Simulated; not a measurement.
## CaPd5: computed properties

Method: DFT PBEsol, scalar-relativistic, plane waves, PAW.

Plane waves to 420 eV, a k mesh through Γ of 12×12×8 on the computed 6-atom cell and Gaussian smearing (0.10 eV); no spin polarisation.

The structure is relaxed at this level of theory with its symmetry kept. Whether it is the stable form of this composition wasn't checked.

```cif
data_structure
_symmetry_space_group_name_H-M 'P6/mmm'
_symmetry_Int_Tables_number 191
_cell_length_a 5.2600
_cell_length_b 5.2600
_cell_length_c 4.3811
_cell_angle_alpha 90.000
_cell_angle_beta 90.000
_cell_angle_gamma 120.000
_cell_volume 104.97
loop_
_atom_site_label
_atom_site_type_symbol
_atom_site_symmetry_multiplicity
_atom_site_Wyckoff_symbol
_atom_site_fract_x
_atom_site_fract_y
_atom_site_fract_z
_atom_site_occupancy
Ca1 Ca 1 a 0.00000 0.00000 0.00000 1
Pd1 Pd 3 g 0.50000 0.00000 0.50000 1
Pd2 Pd 2 c 0.33333 0.66667 0.00000 1
```

```
Space group                                                       : P6/mmm (No. 191)
Volume per atom                                                   : 17.50 Å³
Formation energy from the elements' standard states (uncorrected) : -0.338 eV/atom
Kohn–Sham band gap                                                : none (metal)
Density of states at the Fermi level                              : 6.02 states/eV per cell
Löwdin character within 0.5 eV of the Fermi level                 : Pd 4d 80 %, unprojected 18 %
Bulk modulus                                                      : 136 GPa
Its pressure derivative                                           : 5.1
Bader charges (e)                                                 : Ca (1 in the cell) 1.42, Pd (3 in the cell) -0.26, Pd (2 in the cell) -0.32
```

Cost: 11 of the runs behind this needed 0.71 s to 3.2 min of wall time each (median 1.9 min), on 1 to 4 threads of Arm Neoverse V1 (where recorded). Among them: PBEsol fixed-volume relaxation (7 runs), 1.7 to 2.2 min each on one thread; PBEsol cell relaxation, 2.6 min on one thread; PBEsol single point, 3.2 min on one thread. The times give a sense of scale, and aren't a controlled comparison. Some hosts were shared, and the program was a development build.
